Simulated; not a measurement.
**LiNb₂CS₂ as an electrode: from total energies to capacity**

Computed with DFT PBE+D3(BJ), scalar-relativistic, plane waves, PAW.

Cutoff 420 eV; k points 12×12×4 on the computed 5-atom cell (Γ-centred); Gaussian smearing, width 0.10 eV; no spin polarisation for the host; each changed cell takes a mesh and smearing chosen by its own gap and starts from the host's moments or customary ones, or runs without spin. Cells and atoms are relaxed to the nearest stationary point that keeps the symmetry of their start (forces under 0.02 to 0.04 eV/Å, stress under 0.1 to 0.2 GPa); energies are at zero smearing, without zero-point or thermal terms.

Relaxed Nb₂CS₂, the empty host:

```cif
data_structure
_symmetry_space_group_name_H-M 'P 1'
_symmetry_Int_Tables_number 1
_cell_length_a 3.2480
_cell_length_b 3.2480
_cell_length_c 8.4543
_cell_angle_alpha 90.000
_cell_angle_beta 90.000
_cell_angle_gamma 120.000
_cell_volume 77.24
loop_
_atom_site_label
_atom_site_type_symbol
_atom_site_fract_x
_atom_site_fract_y
_atom_site_fract_z
_atom_site_occupancy
Nb1 Nb 0.33333 0.66667 0.14087 1
Nb2 Nb 0.66667 0.33333 0.85913 1
C1 C 0.00000 0.00000 0.00000 1
S1 S 0.33333 0.66667 0.66569 1
S2 S 0.66667 0.33333 0.33431 1
```

With Li put in and relaxed:

```yaml
crystal:
  lattice:
    - [3.31018, 0.00000, 0.00000]
    - [-1.65509, 2.86670, 0.00000]
    - [0.00000, 0.00000, 8.72035]
  atoms:
    - { symbol: Nb, position: [0.33333, 0.66667, 0.12926] }
    - { symbol: Nb, position: [0.66667, 0.33333, 0.87074] }
    - { symbol: C, position: [0.00000, 0.00000, 0.00000] }
    - { symbol: S, position: [0.33333, 0.66667, 0.67958] }
    - { symbol: S, position: [0.66667, 0.33333, 0.32042] }
    - { symbol: Li, position: [0.00000, 0.00000, 0.50000] }
```

The cell LiNb2CS2 (82.7 Å³, 268.9 g/mol) and the cell Nb2CS2 (77.2 Å³) differ by 1 Li. Moving that ion from the filled cell into Li metal costs E(emptied) + 1 E(Li) − E(filled) = 2.041 eV.

**Question.** Work out the mean voltage, the capacity and the energy density of the active material.

**Answer.** Each Li carries 1 electron, so V = 2.041 eV / (1 × 1 e) = 2.04 V against Li/Li⁺; entropy and pV terms between solids usually shift this by less than 0.1 V. With F/3.6 = 26,801 mAh/mol the capacity per mass of the filled compound is 26,801 × 1 / 268.9 = 100 mAh/g, and per volume 26,801 × 1 / (0.6022 × 82.75) = 538 mAh/cm³. Times the voltage: 203 Wh/kg and 1098 Wh/L against Li metal; that mass already holds the cycled Li, while the volume of the plated metal, any excess of it and all inactive parts aren't counted. The cell shrinks by 6.7 % on emptying. These are ideal figures for a topotactic reaction: kinetics, other orderings and break-up into other phases aren't tested.

Cost: 3 runs of about 10 core-minutes in all, on Arm Neoverse V1 (shared hosts).